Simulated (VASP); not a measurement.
# BaO: GW0 in imaginary time, energies updated in G on PBE

BaO, Fm-3m (no. 225), 2 atoms in the cell. PBE, GW; PAW potentials Ba_sv_GW, O_GW (PBE set).

GW scheme: evGW0 low-scaling; Iterations: 4; Orbital cutoff (eV): 500; Response cutoff (eV): 200; Empty bands, in units of the plane waves under the response cutoff: 1.5; Frequency points: 12.

## Input

INCAR.step1:
```
PREC = Accurate ; ENCUT = 500
ISMEAR = 0 ; SIGMA = 0.05
LASPH = True ; LREAL = False
GGA = PE ; ALGO = Normal
EDIFF = 1E-8 ; NELM = 150
LWAVE = True ; LCHARG = False
```

INCAR.step2, as INCAR.step1 but for:
```
- ALGO = Normal
- NELM = 150
+ ALGO = Exact
+ NELM = 1
+ ISTART = 1
+ NBANDS = 408
+ LOPTICS = True
```

INCAR.step3:
```
PREC = Accurate ; ENCUT = 500
ISMEAR = 0 ; SIGMA = 0.05
LASPH = True ; LREAL = False
GGA = PE ; ALGO = EVGW0R
NBANDS = 408 ; NBANDSGW = 12
ENCUTGW = 200 ; NOMEGA = 12
PRECFOCK = Fast ; ISTART = 1
LWAVE = False ; LCHARG = False
NELMGW = 4 ; MAXMEM = 1800
LFOCKSTD = True
```

KPOINTS:
```
k-points
0
Gamma
  2 2 2
```

POSCAR:
```
BaO
1.0
    0.0000000000      2.7500000000      2.7500000000
    2.7500000000      0.0000000000      2.7500000000
    2.7500000000      2.7500000000      0.0000000000
Ba O
1 1
Direct
    0.0000000000      0.0000000000      0.0000000000
    0.5000000000      0.5000000000      0.5000000000
```

Commands (each step's output is kept before the next begins):
```
cat potpaw_PBE.64/Ba_sv_GW/POTCAR potpaw_PBE.64/O_GW/POTCAR > POTCAR
cp INCAR.step1 INCAR
mpirun -np 4 vasp_std > vasp.out
cp INCAR.step2 INCAR
mpirun -np 4 vasp_std > vasp.out
cp INCAR.step3 INCAR
mpirun -np 4 vasp_std > vasp.out
```

## Result

- Quasiparticle gap on the mesh (eV): 2.83
- Gap of the starting point on the mesh (eV): 1.87
- Quasiparticle gap at the zone centre (eV): 5.20
- Starting gap at the zone centre (eV): 4.11
- Correction of the gap between the band edges on the mesh (eV): 0.96
- Shift of the valence top (eV): -0.92
- Shift of the conduction bottom (eV): 0.04
- Z of the valence top at the zone centre: 0.70

Levels near the gap:

| k point | band | start (eV) | quasiparticle (eV) |
|---|---|---|---|
| 0 0 0 | 5 | -5.76 | -7.79 |
| 0 0 0 | 6 | 4.15 | 3.20 |
| 0 0 0 | 7 | 4.15 | 3.20 |
| 0 0 0 | 8 | 4.15 | 3.20 |
| 0 0 0 | 9 | 8.26 | 8.40 |
| 0 0 0 | 10 | 9.28 | 9.63 |
| 0 0 0 | 11 | 9.28 | 9.63 |
| 0 0 0 | 12 | 9.28 | 9.63 |
| 0.5 0.5 0 | 5 | -6.38 | -8.43 |
| 0.5 0.5 0 | 6 | 4.40 | 3.47 |
| 0.5 0.5 0 | 7 | 4.40 | 3.47 |
| 0.5 0.5 0 | 8 | 4.65 | 3.73 |
| 0.5 0.5 0 | 9 | 6.52 | 6.56 |
| 0.5 0.5 0 | 10 | 10.68 | 11.26 |
| 0.5 0.5 0 | 11 | 13.06 | 14.80 |
| 0.5 0.5 0 | 12 | 13.60 | 14.43 |

Gap by iteration:

| iteration | gap (eV) |
|---|---|
| 1 | 2.56 |
| 2 | 2.76 |
| 3 | 2.82 |
| 4 | 2.83 |

VASP 6.6.1 took 186 s on 4 cores (Intel Xeon Platinum 8488C (Sapphire Rapids)), a shared host.
